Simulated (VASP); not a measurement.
Input of a VASP 6.6.1 run:

File INCAR:

```
SYSTEM = CsBr
PREC = Accurate
ENCUT = 520
EDIFF = 1E-6
ISMEAR = 0
SIGMA = 0.05
LREAL = .False.
LASPH = .True.
NELM = 100
ALGO = Fast
ISIF = 2
LWAVE = .False.
LCHARG = .True.
GGA = CA
LELF = .True.
LVHAR = .True.
NBANDS = 15
```

KPOINTS

```
regular mesh
0
Gamma
  6 6 6
  0 0 0
```

Contents of POSCAR:

```
CsBr
1.0
    4.2860000000      0.0000000000      0.0000000000
    0.0000000000      4.2860000000      0.0000000000
    0.0000000000      0.0000000000      4.2860000000
Cs Br
1 1
Direct
    0.0000000000      0.1020765282      0.0000000000
    0.5000000000      0.5000000000      0.5000000000
```

Potentials or basis: VASP PAW LDA potentials, release 64 (Cs_sv, Br).

Run with:

```sh
$ cat potpaw_LDA.64/Cs_sv/POTCAR potpaw_LDA.64/Br/POTCAR > POTCAR
$ mpirun -np 1 vasp_std > vasp.out
```

(1) Predict the pressure.

(2) Predict the largest force.

(3) Predict the band gap on the k mesh.

Results:

(1) -0.7 GPa.

(2) 0.307 eV/Å.

(3) 4.16 eV, direct.

Caveat: spin-orbit coupling is left out, which moves the levels of the heavy elements.

Time and hardware: the LDA single point behind this (2 atoms in its input) took 21 s of wall time on one MPI rank of Intel Xeon Platinum 8375C (Ice Lake). The host was shared with other jobs, which can slow a run.
